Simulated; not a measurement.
# PaCl₅: relaxation

The input file (plane waves):

```yaml
crystal:
  lattice:
    - [4.02508, 5.732077, 0.0]
    - [4.02508, -5.732077, 0.0]
    - [2.242379, 0.0, -8.140903]
  atoms:
    - { symbol: Cl, position: [0.2885, 0.7115, 0.75] }
    - { symbol: Cl, position: [0.7115, 0.2885, 0.25] }
    - { symbol: Cl, position: [0.3818, 0.2544, 0.6635] }
    - { symbol: Cl, position: [0.7456, 0.6182, 0.8365] }
    - { symbol: Cl, position: [0.6182, 0.7456, 0.3365] }
    - { symbol: Cl, position: [0.2544, 0.3818, 0.1635] }
    - { symbol: Cl, position: [0.1234, 0.8654, 0.4376] }
    - { symbol: Cl, position: [0.1346, 0.8766, 0.0624] }
    - { symbol: Cl, position: [0.8766, 0.1346, 0.5624] }
    - { symbol: Cl, position: [0.8654, 0.1234, 0.9376] }
    - { symbol: Pa, position: [0.0717, 0.9283, 0.75] }
    - { symbol: Pa, position: [0.9283, 0.0717, 0.25] }
  symmetry: { tolerance: 0.0003 }
kpoints:
  mp_grid: { grid: [4, 4, 4], shift: [0, 0, 0] }
magnetization:
  spin_polarized: false
scf:
  occupations: { method: fermi_dirac }
  lower_state_search: "off"
hamiltonian:
  pseudopotentials: { kind: paw }
  xc: pbe
basis:
  ecutwfc: 420
  fft_grid_basis: typed
relax:
  max_steps: 60
  cell: { p_target: 0.0 }
  f_tol: 0.03
output:
  forces: true
  stress: true
  eigenvalues: true
  bader: true
  populations: true
  elf: true
  write_potential: true
  volumetric_format: npy
  dos:
    e_range: [-12, 8]
    de: 0.05
    projected: { site_lists: { Cl: [Cl], Pa: [Pa] } }
checkpoint:
  read: saved_state
```

The command:

```bash
dft run input.yaml --threads 2 --pin off --max-ram 2560MiB --backend cpu --events-out ev --progress --plain --runs-dir out
```

Origin of the cell: a database entry, scaled a little.

The smearing width isn't typed, so it takes its default of 0.1 eV.

The saved state is a converged single point of the same cell.

Steps («new basis» is an SCF on plane waves selected anew at the same cell):

```
step  ΔF (meV/atom)  max force component (eV/Å)  P (GPa)  volume (Å³)  SCF iterations   step was
   1            0.0                       0.237     1.40       375.65               6   accepted
   2           -9.1                       0.181    -0.40       409.61               8   accepted
   3          -11.8                       0.024     0.11       424.36               7   accepted
   4          -12.5                       0.051     0.16       435.71               8   accepted
   5          -12.6                       0.059    -0.07       443.73               8   accepted
   6          -12.7                       0.033     0.00       446.18               7   accepted
   7          -12.8                       0.032     0.00       447.08               7   accepted
   8          -12.8                       0.002     0.00       447.51               6   accepted
   9          -13.5                       0.003     0.02       447.51               7  new basis
```

Step 1, with forces in eV/Å:

```xyz
12
Lattice="4.025 5.732 0.000 4.025 -5.732 0.000 2.242 0.000 -8.141" Properties=species:S:1:pos:R:3:forces:R:3 pbc="T T T" step=1
Cl    5.707   -2.425   -6.106    0.000    0.237    0.000
Cl    4.586    2.425   -2.035    0.000   -0.237    0.000
Cl    4.049    0.730   -5.401    0.197    0.011    0.039
Cl    7.365    0.730   -6.810   -0.197    0.011   -0.039
Cl    6.244   -0.730   -2.739   -0.197   -0.011   -0.039
Cl    2.927   -0.730   -1.331    0.197   -0.011    0.039
Cl    4.961   -4.253   -3.562   -0.031    0.054    0.067
Cl    4.210   -4.253   -0.508    0.031    0.054   -0.067
Cl    5.331    4.253   -4.578    0.031   -0.054   -0.067
Cl    6.082    4.253   -7.633   -0.031   -0.054    0.067
Pa    5.707   -4.910   -6.106    0.000   -0.232    0.000
Pa    4.586    4.910   -2.035    0.000    0.232    0.000
```

Step 2, with forces in eV/Å:

```xyz
12
Lattice="4.173 5.953 0.013 4.173 -5.953 0.013 2.299 0.000 -8.236" Properties=species:S:1:pos:R:3:forces:R:3 pbc="T T T" step=2
Cl    5.898   -2.617   -6.164    0.000   -0.164    0.000
Cl    4.748    2.617   -2.046    0.000    0.164    0.000
Cl    4.127    0.757   -5.490   -0.181   -0.015   -0.052
Cl    7.669    0.757   -6.839    0.181   -0.015    0.052
Cl    6.519   -0.757   -2.721    0.181    0.015    0.052
Cl    2.977   -0.757   -1.372   -0.181    0.015   -0.052
Cl    5.126   -4.468   -3.593    0.014   -0.084   -0.009
Cl    4.370   -4.468   -0.500   -0.014   -0.084    0.009
Cl    5.520    4.468   -4.618   -0.014    0.084    0.009
Cl    6.276    4.468   -7.711    0.014    0.084   -0.009
Pa    5.898   -5.134   -6.164    0.000    0.057    0.000
Pa    4.748    5.134   -2.046    0.000   -0.057    0.000
```

Step 3, with forces in eV/Å:

```xyz
12
Lattice="4.248 6.068 0.033 4.248 -6.068 0.033 2.299 0.000 -8.212" Properties=species:S:1:pos:R:3:forces:R:3 pbc="T T T" step=3
Cl    5.973   -2.753   -6.126    0.000    0.011    0.000
Cl    4.823    2.753   -2.020    0.000   -0.011    0.000
Cl    4.115    0.727   -5.479    0.024   -0.006    0.006
Cl    7.830    0.727   -6.772   -0.024   -0.006   -0.006
Cl    6.680   -0.727   -2.666   -0.024    0.006   -0.006
Cl    2.966   -0.727   -1.373    0.024    0.006    0.006
Cl    5.208   -4.590   -3.560    0.010    0.016    0.008
Cl    4.438   -4.590   -0.479   -0.010    0.016   -0.008
Cl    5.588    4.590   -4.585   -0.010   -0.016   -0.008
Cl    6.357    4.590   -7.666    0.010   -0.016    0.008
Pa    5.973   -5.260   -6.126    0.000    0.006    0.000
Pa    4.823    5.260   -2.020    0.000   -0.006    0.000
```

Step 4, with forces in eV/Å:

```xyz
12
Lattice="4.306 6.159 0.052 4.306 -6.159 0.052 2.294 0.000 -8.186" Properties=species:S:1:pos:R:3:forces:R:3 pbc="T T T" step=4
Cl    6.027   -2.848   -6.088    0.000    0.043    0.000
Cl    4.880    2.848   -1.995    0.000   -0.043    0.000
Cl    4.111    0.712   -5.463    0.051    0.001    0.013
Cl    7.942    0.712   -6.712   -0.051    0.001   -0.013
Cl    6.795   -0.712   -2.619   -0.051   -0.001   -0.013
Cl    2.964   -0.712   -1.370    0.051   -0.001    0.013
Cl    5.279   -4.676   -3.520    0.014    0.005   -0.024
Cl    4.480   -4.676   -0.469   -0.014    0.005    0.024
Cl    5.627    4.676   -4.562   -0.014   -0.005    0.024
Cl    6.426    4.676   -7.613    0.014   -0.005   -0.024
Pa    6.027   -5.354   -6.088    0.000    0.017    0.000
Pa    4.880    5.354   -1.995    0.000   -0.017    0.000
```

Step 5, with forces in eV/Å:

```xyz
12
Lattice="4.347 6.234 0.069 4.347 -6.234 0.069 2.281 0.000 -8.152" Properties=species:S:1:pos:R:3:forces:R:3 pbc="T T T" step=5
Cl    6.058   -2.880   -6.044    0.000   -0.059    0.000
Cl    4.917    2.880   -1.968    0.000    0.059    0.000
Cl    4.111    0.733   -5.446   -0.042    0.006   -0.009
Cl    8.005    0.733   -6.643    0.042    0.006    0.009
Cl    6.864   -0.733   -2.567    0.042   -0.006    0.009
Cl    2.970   -0.733   -1.370   -0.042   -0.006   -0.009
Cl    5.334   -4.751   -3.485   -0.005   -0.009    0.026
Cl    4.500   -4.751   -0.452    0.005   -0.009   -0.026
Cl    5.641    4.751   -4.528    0.005    0.009   -0.026
Cl    6.475    4.751   -7.560   -0.005    0.009    0.026
Pa    6.058   -5.392   -6.044    0.000   -0.014    0.000
Pa    4.917    5.392   -1.968    0.000    0.014    0.000
```

Step 6, with forces in eV/Å:

```xyz
12
Lattice="4.352 6.241 0.071 4.352 -6.241 0.071 2.280 0.000 -8.177" Properties=species:S:1:pos:R:3:forces:R:3 pbc="T T T" step=6
Cl    6.062   -2.907   -6.062    0.000    0.017    0.000
Cl    4.922    2.907   -1.973    0.000   -0.017    0.000
Cl    4.107    0.730   -5.463    0.005   -0.001    0.001
Cl    8.018    0.730   -6.660   -0.005   -0.001   -0.001
Cl    6.877   -0.730   -2.571   -0.005    0.001   -0.001
Cl    2.967   -0.730   -1.375    0.005    0.001    0.001
Cl    5.341   -4.758   -3.492    0.000   -0.012    0.000
Cl    4.503   -4.758   -0.454    0.000   -0.012    0.000
Cl    5.643    4.758   -4.543    0.000    0.012    0.000
Cl    6.481    4.758   -7.581    0.000    0.012    0.000
Pa    6.062   -5.414   -6.062    0.000   -0.033    0.000
Pa    4.922    5.414   -1.973    0.000    0.033    0.000
```

Step 7, with forces in eV/Å:

```xyz
12
Lattice="4.355 6.247 0.075 4.355 -6.247 0.075 2.275 0.000 -8.178" Properties=species:S:1:pos:R:3:forces:R:3 pbc="T T T" step=7
Cl    6.062   -2.916   -6.059    0.000   -0.016    0.000
Cl    4.924    2.916   -1.970    0.000    0.016    0.000
Cl    4.104    0.726   -5.465   -0.006   -0.002   -0.002
Cl    8.019    0.726   -6.653    0.006   -0.002    0.002
Cl    6.882   -0.726   -2.564    0.006    0.002    0.002
Cl    2.967   -0.726   -1.376   -0.006    0.002   -0.002
Cl    5.343   -4.765   -3.490   -0.002    0.009    0.006
Cl    4.505   -4.765   -0.450    0.002    0.009   -0.006
Cl    5.643    4.765   -4.539    0.002   -0.009   -0.006
Cl    6.481    4.765   -7.579   -0.002   -0.009    0.006
Pa    6.062   -5.427   -6.059    0.000    0.032    0.000
Pa    4.924    5.427   -1.970    0.000   -0.032    0.000
```

Step 9, with forces in eV/Å:

```xyz
12
Lattice="4.357 6.250 0.075 4.357 -6.250 0.075 2.275 0.000 -8.179" Properties=species:S:1:pos:R:3:forces:R:3 pbc="T T T" step=9
Cl    6.063   -2.919   -6.059    0.000   -0.003    0.000
Cl    4.925    2.919   -1.970    0.000    0.003    0.000
Cl    4.104    0.723   -5.467   -0.003    0.002   -0.001
Cl    8.022    0.723   -6.651    0.003    0.002    0.001
Cl    6.885   -0.723   -2.562    0.003   -0.002    0.001
Cl    2.966   -0.723   -1.377   -0.003   -0.002   -0.001
Cl    5.345   -4.768   -3.489    0.001    0.001   -0.003
Cl    4.506   -4.768   -0.451   -0.001    0.001    0.003
Cl    5.644    4.768   -4.540   -0.001   -0.001    0.003
Cl    6.483    4.768   -7.578    0.001   -0.001   -0.003
Pa    6.063   -5.428   -6.059    0.000    0.001    0.000
Pa    4.925    5.428   -1.970    0.000   -0.001    0.000
```

* Free energy lowered by: 13.5 meV/atom
* Volume change: 19.13 %
* Final pressure: 0.02 GPa
* Relaxation steps listed: 9
* Formation energy (elements under the same functional, gases as molecules, uncorrected): -1.903 eV/atom

Caveats: no dispersion correction, so spacings can come out too large where layers or molecules are weakly bound; no spin-orbit coupling, though heavy elements are present; the relaxation held the start's symmetry, so the end may be a saddle point.

The run took 2.8 min on 2 threads of Intel(R) Xeon(R) Platinum 8488C (Sapphire Rapids), with other jobs on the host, peak memory 1.1 GiB, from a saved density.
